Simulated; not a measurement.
## Calculated 119Sn Mössbauer parameters for SnPb2O4

Cell: a computed structure from the Materials Project (it need not be an observed phase), atoms as given.

Space group P4_2/mbc (No. 135); a = 8.8020, c = 6.3584 Å.

```
site  Wyckoff  site symmetry       x       y       z
  Sn       4d           2.22  0.0000  0.5000  0.7500
  Pb       8h            m..  0.3575  0.6611  0.0000
 O13       8h            m..  0.3761  0.0961  0.5000
 O21       8g            ..2  0.1653  0.3347  0.7500
```

One atom of each set is listed.

Computed with an electronic-structure code: DFT, r2SCAN, plane waves and PAW, scalar-relativistic, 500 eV cutoff, Γ-centred 3×3×3 k-points, Fermi–Dirac smearing 0.02 eV.

Isomer shifts (against SnO₂) follow from the electron density at the nucleus, δ = α(ρ − ρ₀), with α = 0.093 mm s⁻¹ a₀³ and ρ₀ = 183072.84 a₀⁻³ from a line fitted to 8 measured compounds at this level of theory (rms miss 0.14 mm/s). ΔE_Q = ½eQV_zz(1 + η²/3)^½ with Q = -0.132 b for the 23.9 keV state.

Problem. Where do the absorption lines lie?

Solution. Sn (4 atoms a cell): δ = 0.19, |ΔE_Q| = 0.61 mm/s, a doublet at -0.12 and 0.49 mm/s.

Without spin–orbit coupling (the program notes it for Sn) the gradients can shift by some per cent, and by up to a factor of two, as the program warns. With these PAW files V_zz is typically within 2 to 3 % of all-electron values, but misses above 10 % occur on Sn.

Hardware: 1 thread of Intel Xeon Platinum 8488C (Sapphire Rapids) (x86_64; 48 cores open to the job, memory cap 2.5 GiB, no GPU), a shared host with a load of 0.9 a core. Wall time 2.1 min, CPU time 2.1 min, peak memory 2 GiB.
